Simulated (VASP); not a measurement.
# SiO2 (I4_122) in VASP: a series of runs

Runs on SiO2. Level: PBE. Tasks: single point.

All numbers are computed with VASP 6.6.1; they aren't measurements. Logs are shortened: lines on timing, memory, paths and dates and some standing lists are left out, and cuts for length are marked.

## 1. The cell of the first run

It takes space group I4_122 (No. 98, tetragonal). The conventional cell has a = 5.251 Å, b = 5.251 Å, c = 6.999 Å, α = 90.00°, β = 90.00°, γ = 90.00°. Si (site symmetry 222) is surrounded by 4 O at 1.58 Å. O (site symmetry 2) has 2 Si at 1.58 Å as nearest neighbours.

## 2. Single point, PBE (strained and moved within a subgroup)

Contents of INCAR:

```
PREC = Accurate ; ENCUT = 520
EDIFF = 1E-6 ; ISMEAR = 0
SIGMA = 0.02 ; LREAL = F
LASPH = T ; NELM = 100
ALGO = Normal ; ISIF = 2
LWAVE = F ; LCHARG = F
GGA = PE ; NBANDS = 25
```

Contents of KPOINTS:

```
regular mesh
0
Gamma
  6 6 6
```

Contents of POSCAR:

```
SiO2
1.0
    0.0000000000      3.7129376000      3.4993376000
    3.7129376000      0.0000000000      3.4993376000
    3.7129376000      3.7129376000      0.0000000000
Si O
2 4
Direct
    0.5000000000      0.5000000000      0.5000000000
    0.7500000000      0.7500000000      0.7500000000
    0.6493265563      0.6006734437      0.6250000000
    0.1250000000      0.6250000000      0.6006734437
    0.6006734437      0.6493265563      0.1250000000
    0.6250000000      0.1250000000      0.6493265563
```

Potentials or basis: VASP PAW PBE potentials, release 64 (Si, O).

Command:

```sh
$ cat potpaw_PBE.64/Si/POTCAR potpaw_PBE.64/O/POTCAR > POTCAR
$ mpirun -np 1 vasp_std > vasp.out
```

OUTCAR:

```text
PREC = Accurate
   ENCUT = 520
   EDIFF = 1E-6
   ISMEAR = 0
   LREAL = F
   LASPH = T
   NELM = 100
   ISIF = 2
   GGA = PE

 ion  position               nearest neighbor table
   1  0.500  0.500  0.500-   4 1.58   6 1.58   5 1.58   3 1.58
   2  0.750  0.750  0.750-   4 1.58   6 1.58   5 1.58   3 1.58
   3  0.649  0.601  0.625-   1 1.58   2 1.58
   4  0.125  0.625  0.601-   1 1.58   2 1.58
   5  0.601  0.649  0.125-   1 1.58   2 1.58
   6  0.625  0.125  0.649-   1 1.58   2 1.58

  LATTYP: Found a body centered tetragonal cell.
 ALAT       =     5.2508867102
 C/A-ratio  =     1.3328558749

  Lattice vectors:

 A1 = (   0.0000000000,  -3.7129376000,  -3.4993376000)
 A2 = (   0.0000000000,   3.7129376000,  -3.4993376000)
 A3 = (   3.7129376000,   0.0000000000,   3.4993376000)

Analysis of symmetry for initial positions (statically):
=====================================================================
 Subroutine PRICEL returns:
 Original cell was already a primitive cell.

 Routine SETGRP: Setting up the symmetry group for a
 body centered tetragonal supercell.

 Subroutine GETGRP returns: Found  8 space group operations
 (whereof  4 operations were pure point group operations)
 out of a pool of 16 trial point group operations.

The static configuration has the point symmetry D_2 .
 The point group associated with its full space group is D_4 .

Analysis of symmetry for dynamics (positions and initial velocities):
=====================================================================
 Subroutine PRICEL returns:
 Original cell was already a primitive cell.

 Routine SETGRP: Setting up the symmetry group for a
 body centered tetragonal supercell.

 Subroutine GETGRP returns: Found  8 space group operations
 (whereof  4 operations were pure point group operations)
 out of a pool of 16 trial point group operations.

The dynamic configuration has the point symmetry D_2 .
 The point group associated with its full space group is D_4 .

 Subroutine INISYM returns: Found  8 space group operations
 (whereof  4 operations are pure point group operations),
 and found     1 'primitive' translations

----------------------------------------------------------------------------------------

                                     Primitive cell

  volume of cell :      96.4831

  direct lattice vectors                    reciprocal lattice vectors
     0.000000000  3.712937600  3.499337600    -0.134664262  0.134664262  0.142884185
     3.712937600  0.000000000  3.499337600     0.134664262 -0.134664262  0.142884185
     3.712937600  3.712937600  0.000000000     0.134664262  0.134664262 -0.142884185

  length of vectors
     5.102084795  5.102084795  5.250886710     0.238085734  0.238085734  0.238085734

  position of ions in fractional coordinates (direct lattice)
     0.500000000  0.500000000  0.500000000
     0.750000000  0.750000000  0.750000000
     0.649326556  0.600673444  0.625000000
     0.125000000  0.625000000  0.600673444
     0.600673444  0.649326556  0.125000000
     0.625000000  0.125000000  0.649326556

  ion indices of the primitive-cell ions
   primitive index   ion index
                 1           1
                 2           2
                 3           3
                 4           4
                 5           5
                 6           6

----------------------------------------------------------------------------------------

 KPOINTS: regular mesh

Automatic generation of k-mesh.
 Grid dimensions read from file:
 generate k-points for:    6    6    6

 Generating k-lattice:

  Cartesian coordinates                     Fractional coordinates (reciprocal lattice)
    -0.022444044  0.022444044  0.023814031     0.166666667  0.000000000  0.000000000
     0.022444044 -0.022444044  0.023814031     0.000000000  0.166666667  0.000000000
     0.022444044  0.022444044 -0.023814031     0.000000000  0.000000000  0.166666667

  Length of vectors
     0.039680956  0.039680956  0.039680956

  Shift w.r.t. Gamma in fractional coordinates (k-lattice)
     0.000000000  0.000000000  0.000000000

 Subroutine IBZKPT returns following result:
 ===========================================

 Found     30 irreducible k-points:

 Following reciprocal coordinates:
            Coordinates               Weight
  0.000000  0.000000  0.000000      1.000000
  0.166667  0.000000  0.000000      8.000000
  0.333333  0.000000  0.000000      8.000000
  0.500000 -0.000000  0.000000      4.000000
  0.166667  0.166667  0.000000      2.000000
  0.333333  0.166667  0.000000      8.000000
[... 16 lines left out ...]
  0.333333  0.000000  0.333333      4.000000
  0.500000  0.000000  0.333333     16.000000
 [... further k-points ...]
   k-points           NKPTS =     30   k-points in BZ     NKDIM =     30   number of bands    NBANDS=     25
   number of dos      NEDOS =    301   number of ions     NIONS =      6
   total plane-waves  NPLWV =  64000
   dimension x,y,z NGX =    40 NGY =   40 NGZ =   40
   dimension x,y,z NGXF=    80 NGYF=   80 NGZF=   80
   ions per type =               2   4
   NGX,Y,Z   is equivalent  to a cutoff of  13.03, 13.03, 12.66 a.u.
   NGXF,Y,Z  is equivalent  to a cutoff of  26.07, 26.07, 25.33 a.u.
 SYSTEM =  unknown system
   PREC   = accura    normal or accurate (medium, high low for compatibility)
   ISTART =      0    job   : 0-new  1-cont  2-samecut
   ICHARG =      2    charge: 1-file 2-atom 10-const
   ISPIN  =      1    spin polarized calculation?
   LNONCOLLINEAR =      F non collinear calculations
   LSORBIT =      F    spin-orbit coupling
   LASPH  =      T    aspherical Exc in radial PAW
   ENCUT  =  520.0 eV  38.22 Ry    6.18 a.u.   9.49  9.49  9.76*2*pi/ulx,y,z
   NELM   =    100;   NELMIN=  2; NELMDL= -5     # of ELM steps
   EDIFF  = 0.1E-05   stopping-criterion for ELM
   LREAL  =      F    real-space projection
   EDIFFG = 0.1E-04   stopping-criterion for IOM
   NSW    =      0    number of steps for IOM
   IBRION =     -1    ionic relax: 0-MD 1-quasi-New 2-CG
   NFREE  =      0    steps in history (QN), initial steepest desc. (CG)
   ISIF   =      2    stress and relaxation
   ISYM   =      2    0-nonsym 1-usesym 2-fastsym
   POTIM  = 0.5000    time-step for ionic-motion
   TEBEG  =    0.0;   TEEND  =   0.0 temperature during run
   PSTRESS=    0.0 pullay stress
   NELECT =      32.0000    total number of electrons
   NUPDOWN=      -1.0000    fix difference up-down
   EMIN   =  10.00;   EMAX   =-10.00  energy-range for DOS
   EFERMI =   0.00;   METHOD = LEGACY
   ISMEAR =     0;   SIGMA  =   0.02  broadening in eV -4-tet -1-fermi 0-gaus
   EFERMI_NEDOS =   21; number of points for ismear=-14 and -15
   IALGO  =     38    algorithm
   IMIX   =      4    mixing-type and parameters
     AMIX     =   0.40;   BMIX     =  1.00
     AMIX_MAG =   1.60;   BMIX_MAG =  1.00
  volume/ion in A,a.u.               =      16.08       108.52
  Fermi-wavevector in a.u.,A,eV,Ry     =   1.133203  2.141443 17.471913  1.284149
  Thomas-Fermi vector in A             =   2.269906
   LORBIT       =      0    0 simple, 1 ext, 2 COOP (PROOUT), +10 PAW based schemes
   GGA     = PE    functional components
   LHFCALC =     F    Hartree Fock is set to
   AEXX    =    0.0000 exact exchange contribution
   IVDW    =     0    specifies the selected vdW correction
   LEPSILON=     F    determine dielectric tensor
   LRPA    =     F    only Hartree local field effects (RPA)
 non-spin polarized calculation
 Gauss-broadening in eV      SIGMA  =   0.02
  energy-cutoff  :      520.00
  volume of cell :       96.48
 maximum number of plane-waves:      2621
 NGX is ok and might be reduce to    40
   NGX = 19   NGY = 19   NGZ = 19

 number of electron      31.9999980 magnetization

 Free energy of the ion-electron system (eV)
  ---------------------------------------------------
  ext. energy  EPLUGINS =         0.00000000
  ---------------------------------------------------
  free energy    TOTEN  =       -46.86217484 eV

  energy without entropy =      -46.86217484  energy(sigma->0) =      -46.86217484

 E-fermi :  -0.3375     XC(G=0):  -7.6792

 val. band max:       -0.4427016215   @ k =   0.0000   0.0000   0.0000
 cond. band min:       4.9647120754   @ k =   0.0000   0.0000   0.0000
 fundamental gap:      5.4074136969
 Fermi energy:        -0.3375413764

 k-point     1 :       0.0000    0.0000    0.0000
  band No.  band energies     occupation
      1     -20.2060      2.00000
      2     -18.0876      2.00000
      3     -18.0876      2.00000
      4     -17.8694      2.00000
      5     -10.7348      2.00000
      6      -6.6134      2.00000
[... 17 lines left out ...]
     24      11.7302      0.00000
     25      12.2058      0.00000

 k-point     2 :       0.1667    0.0000    0.0000
  band No.  band energies     occupation
      1     -20.1249      2.00000
      2     -18.2453      2.00000
      3     -18.0521      2.00000
      4     -17.9082      2.00000
      5     -10.4821      2.00000
      6      -6.7918      2.00000
[... 17 lines left out ...]
     24      11.6416      0.00000
     25      12.8449      0.00000

 k-point     3 :       0.3333    0.0000    0.0000
  band No.  band energies     occupation
      1     -19.9186      2.00000
      2     -18.5706      2.00000
      3     -18.0494      2.00000
      4     -17.9428      2.00000
      5      -9.9074      2.00000
      6      -7.0936      2.00000
[... 17 lines left out ...]
     24      11.7937      0.00000
     25      13.0722      0.00000

 k-point     4 :       0.5000   -0.0000    0.0000
  band No.  band energies     occupation
      1     -19.7707      2.00000
      2     -18.7791      2.00000
      3     -18.0510      2.00000
      4     -17.9520      2.00000
      5      -9.5538      2.00000
      6      -7.3106      2.00000
[... 17 lines left out ...]
     24      12.0999      0.00000
     25      12.6315      0.00000

 k-point     5 :       0.1667    0.1667    0.0000
  band No.  band energies     occupation
      1     -20.0888      2.00000
      2     -18.2324      2.00000
      3     -18.0941      2.00000
      4     -17.9526      2.00000
      5     -10.3669      2.00000
      6      -6.7787      2.00000
[... 17 lines left out ...]
     24      12.1142      0.00000
     25      13.1164      0.00000

 k-point     6 :       0.3333    0.1667    0.0000
  band No.  band energies     occupation
      1     -19.9079      2.00000
      2     -18.5021      2.00000
      3     -18.1776      2.00000
      4     -17.9099      2.00000
      5      -9.8575      2.00000
      6      -7.0489      2.00000
[... 17 lines left out ...]
     24      12.1750      0.00000
     25      12.8763      0.00000
[... 393 lines left out ...]
 k-point    21 :      -0.1667    0.3333    0.1667
  band No.  band energies     occupation
      1     -19.7235      2.00000
      2     -18.8128      2.00000
      3     -18.1812      2.00000
      4     -17.8543      2.00000
      5      -9.3966      2.00000
      6      -7.4590      2.00000
[... 17 lines left out ...]
     24      11.8076      0.00000
     25      12.4983      0.00000

 k-point    22 :      -0.3333    0.5000    0.1667
  band No.  band energies     occupation
      1     -19.2866      2.00000
      2     -19.2287      2.00000
      3     -18.3171      2.00000
      4     -17.8368      2.00000
      5      -8.4081      2.00000
      6      -8.2286      2.00000
[... 17 lines left out ...]
     24      12.4904      0.00000
     25      12.6098      0.00000

 k-point    23 :       0.3333    0.0000    0.3333
  band No.  band energies     occupation
      1     -19.7932      2.00000
      2     -18.7549      2.00000
      3     -18.1297      2.00000
      4     -17.8605      2.00000
      5      -9.5696      2.00000
      6      -7.4135      2.00000
[... 17 lines left out ...]
     24      11.7237      0.00000
     25      11.8322      0.00000

 k-point    24 :       0.5000    0.0000    0.3333
  band No.  band energies     occupation
      1     -19.5663      2.00000
      2     -19.0377      2.00000
      3     -18.1305      2.00000
      4     -17.8740      2.00000
      5      -9.0364      2.00000
      6      -7.8595      2.00000
[... 17 lines left out ...]
     24      11.5460      0.00000
     25      12.3830      0.00000

 [... further k-points ...]
[... 5 lines left out ...]
  --------------------------------------------------------------------------------------
  -------------------------------------------------------------------------------------
  Total        6.1190874      6.1190874      8.6815119      0.0000000      0.0000000      0.0000000
  in kB      101.6122578    101.6122578    144.1633314      0.0000000      0.0000000      0.0000000
  external PRESSURE =     115.7959490 kB  Pullay stress =       0.0000000 kB

 VOLUME and BASIS-vectors are now :
 -----------------------------------------------------------------------------
  energy-cutoff  :      520.00
  volume of cell :       96.48
      direct lattice vectors                 reciprocal lattice vectors
     0.000000000  3.712937600  3.499337600    -0.134664262  0.134664262  0.142884185
     3.712937600  0.000000000  3.499337600     0.134664262 -0.134664262  0.142884185
     3.712937600  3.712937600  0.000000000     0.134664262  0.134664262 -0.142884185

 POSITION                                       TOTAL-FORCE (eV/Angst)
 -----------------------------------------------------------------------------------
      3.71294      3.71294      3.49934         0.000000      0.000000     -0.000000
      5.56941      5.56941      5.24901         0.000000      0.000000      0.000000
      4.55085      4.73149      4.37417         0.710043     -0.710043      0.000000
      4.55085      2.69438      2.62450         0.710043      0.710043      0.000000
      2.87503      2.69438      4.37417        -0.710043      0.710043      0.000000
      2.87503      4.73149      2.62450        -0.710043     -0.710043      0.000000
 -----------------------------------------------------------------------------------
    total drift:                                0.000001     -0.000001     -0.000000

  FREE ENERGIE OF THE ION-ELECTRON SYSTEM (eV)
  ---------------------------------------------------
  free  energy   TOTEN  =       -46.8621748360 eV

  energy  without entropy=      -46.8621748360  energy(sigma->0) =      -46.86217484
```

Run time: 33 s. Hardware: 1 thread of AMD EPYC 9R45 (Zen 5), shared host; peak memory 0.22 GiB.

Results:

| Item | Value |
| --- | --- |
| Free energy | -46.8622 eV |
| Pressure | 11.6 GPa |
| Largest force | 1.004 eV/Å |
| Band gap on the k mesh | 5.41 eV, direct |

Forces in eV/Å, atoms in the order of the input:
```
Si   0.000  0.000  0.000
Si   0.000  0.000  0.000
O    0.710 -0.710  0.000
O    0.710  0.710  0.000
O   -0.710  0.710  0.000
O   -0.710 -0.710  0.000
```

Caveat: forces of over 1 eV/Å show positions far from the minimum, so gaps and moduli don't describe the material at rest. A k mesh can miss the band edges.

## 3. Single point, PBE (Si replaced by Pb, lengths x 1.086, strained and moved within the space group)

Contents of INCAR:

```
  PREC = Accurate
  ENCUT = 520
  EDIFF = 1E-7
  ISMEAR = 0
  SIGMA = 0.1
  LREAL = False
  LASPH = True
  NELM = 100
  ALGO = Normal
  ISIF = 2
  LWAVE = False
  LCHARG = False
  GGA = PE
  NBANDS = 35
```

Contents of KPOINTS:

```
regular mesh
0
Gamma
  4 4 4
```

Contents of POSCAR:

```
PbO2
1.0
    0.0000000000      3.9959444148      3.9959444148
    3.9959444148      0.0000000000      3.9959444148
    3.9959444148      3.9959444148      0.0000000000
Pb O
2 4
Direct
    0.5000000000      0.5000000000      0.5000000000
    0.7500000000      0.7500000000      0.7500000000
    0.6250000000      0.6250000000      0.6250000000
    0.1250000000      0.6250000000      0.6250000000
    0.6250000000      0.6250000000      0.1250000000
    0.6250000000      0.1250000000      0.6250000000
```

Potentials or basis: VASP PAW PBE potentials, release 64 (Pb_d, O).

Command:

```sh
$ cat potpaw_PBE.64/Pb_d/POTCAR potpaw_PBE.64/O/POTCAR > POTCAR
$ mpirun -np 1 vasp_std > vasp.out
```

Wall time 23 s (1 thread of AMD EPYC 9R45 (Zen 5), shared host); peak memory 0.22 GiB.

Results (log left out):

```yaml
Free_energy: -15.9082 eV
Pressure: 80.5 GPa
Band_gap_on_the_k_mesh: 1.92 eV, direct
```

Levels at points of the mesh, in eV from the valence-band top:
```csv
k point,band 24,band 25,band 26,band 27,band 28,band 29
"(0.00, 0.00, 0.00)",0.00,0.00,0.00,1.92,6.10,8.42
"(0.50, 0.00, 0.00)",-1.70,-0.39,-0.39,3.86,5.39,7.25
"(0.50, 0.50, 0.00)",-1.72,-1.09,-1.09,5.27,5.27,7.22
```

Caveat: the cell as given lies far from equilibrium; so large a pressure means that the cell lies far from this level's equilibrium, or that cutoff or potentials fall short; spin-orbit coupling is left out, which as a rule narrows the gap of such compounds by several tenths of an eV.

## 4. Single point, PBE (strained and moved within a subgroup)

Contents of INCAR:

```
  ALGO = Fast
  EDIFF = 1E-7
  ENCUT = 520
  GGA = PE
  ISIF = 2
  ISMEAR = 0
  LASPH = T
  LCHARG = F
  LREAL = F
  LWAVE = F
  NBANDS = 25
  NELM = 100
  PREC = Accurate
  SIGMA = 0.02
```

Contents of KPOINTS:

```
k-points
0
Gamma
  6 6 6
```

Contents of POSCAR:

```
SiO2
1.0
    0.0037380000      3.6291708000      3.6825708000
    3.6291708000      0.0037380000      3.6825708000
    3.6755576000      3.6755576000     -0.0426488000
Si O
2 4
Direct
    0.5225442611      0.4837372560      0.4874028518
    0.7662627440      0.7274557389      0.7625971482
    0.5753474489      0.6746525511      0.6250000000
    0.1399703403      0.6400856869      0.6307788094
    0.6359608926      0.6140391074      0.1250000000
    0.6099143131      0.1100296597      0.6192211906
```

Potentials or basis: VASP PAW PBE potentials, release 64 (Si, O).

Command:

```sh
$ cat potpaw_PBE.64/Si/POTCAR potpaw_PBE.64/O/POTCAR > POTCAR
$ mpirun -np 1 vasp_std > vasp.out
```

Run time: 1.8 min. Hardware: 1 thread of AMD EPYC 9R45 (Zen 5), shared host; peak memory 0.28 GiB.

The run converged. Its results:

| Quantity | Value |
| --- | --- |
| Free energy | -46.5004 eV |
| Pressure | 7.0 GPa |
| Largest force | 3.479 eV/Å |
| Band gap on the k mesh | 4.84 eV, indirect (least direct gap 4.85 eV) |

Forces in eV/Å, atoms in the order of the input:
```
Si   3.086  1.275 -0.978
Si  -1.275 -3.086  0.978
O   -1.914  1.914  0.000
O   -0.521 -0.879 -1.181
O   -0.254  0.254  0.000
O    0.879  0.521  1.181
```

Stress tensor (GPa, compression positive):
```
 6.30  1.37 -2.88
 1.37  6.30 -2.88
-2.88 -2.88  8.36
```

Levels at points of the mesh, in eV from the valence-band top:
| k point | band 14 | band 15 | band 16 | band 17 | band 18 | band 19 |
| --- | --- | --- | --- | --- | --- | --- |
| (0.00, 0.00, 0.00) | -0.45 | -0.12 | -0.01 | 4.84 | 7.80 | 8.08 |
| (0.50, 0.00, 0.00) | -1.62 | -1.05 | -0.14 | 6.76 | 7.82 | 7.91 |
| (0.50, 0.50, 0.00) | -1.60 | -1.05 | -0.65 | 7.32 | 7.95 | 9.05 |
| (0.00, 0.00, 0.50) | -1.08 | -0.64 | 0.00 | 6.81 | 7.51 | 8.83 |
| (0.50, 0.00, 0.50) | -1.34 | -1.21 | -0.48 | 7.38 | 7.72 | 9.43 |
| (0.50, 0.50, 0.50) | -1.69 | -1.30 | -0.36 | 7.17 | 7.25 | 8.02 |

Caveat: forces of over 1 eV/Å show positions far from the minimum, so gaps and moduli don't describe the material at rest.
